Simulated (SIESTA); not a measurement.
## P2W under changes of volume

One of the cells (14.893 Å³/atom); the others are scaled copies at fixed shape and fractional positions:

```
CELL_PARAMETERS angstrom
4.27815 -1.59449 0.00000
4.27815 1.59449 0.00000
-3.68559 0.00000 6.54968
ATOMIC_POSITIONS crystal
W 0.15820 0.15820 0.70650
W 0.84180 0.84180 0.29350
P 0.40120 0.40120 0.60320
P 0.59880 0.59880 0.39680
P 0.86200 0.86200 0.97590
P 0.13800 0.13800 0.02410
```

* Program: SIESTA 5.4.2
* Functional: PBEsol
* Potentials or basis: PseudoDojo 0.4 standard (PBEsol files)
* Basis: DZP (energy shift 0.003 Ry; two zetas on semicore shells)
* Grid cutoff: 800 Ry
* Energy shift: 0.003 Ry
* k mesh: 9 × 9 × 4
* Occupations: fermi-dirac, width 0.05 eV
* Spin: no spin polarisation

| volume (Å³/atom) | energy over the lowest point (meV/atom) | pressure (GPa) | largest force (eV/Å) |
| --- | --- | --- | --- |
| 13.725 | 36.24 | 15.3 | 0.644 |
| 14.017 | 13.58 | 9.7 | 0.501 |
| 14.309 | ? | ? | ? |
| 14.893 | 0.00 | -3.9 | 0.184 |
| 15.185 | 10.62 | -7.6 | 0.206 |
| 15.477 | 27.55 | -10.8 | 0.242 |

Task: What does the run at 14.309 Å³/atom give?

Result: Energy over the lowest point 0.63 meV/atom; pressure 4.7 GPa; largest force 0.365 eV/Å.

Worked out: A Birch-Murnaghan fit of order 3 (a polynomial in V^(-2/3)) to the other rows has its minimum at 14.61 Å³/atom with B0 = V·E''(V) = 214 GPa and B' = 4.4 at fixed shape and positions, which overstates the stiffness. It gives 0.63 meV/atom at 14.309 Å³/atom, against the run's 0.63, and -dE/dV = 4.6 GPa, against 4.7.

Energies are extrapolated to zero smearing.

Caveats: short orbitals over semicore shells can move pressures by several GPa; the basis of atomic orbitals isn't converged, which shifts pressures, moduli and gaps.

Time and hardware: 6 timed runs behind this (PBEsol single point; inputs of 6 atoms) needed 2.7 to 3.3 min of wall time each (median 2.9 min), on one thread of Arm Neoverse V2. Launch command of the longest: `siesta P2W.fdf > P2W.out 2>&1`. The hosts were shared, so the times are rough.
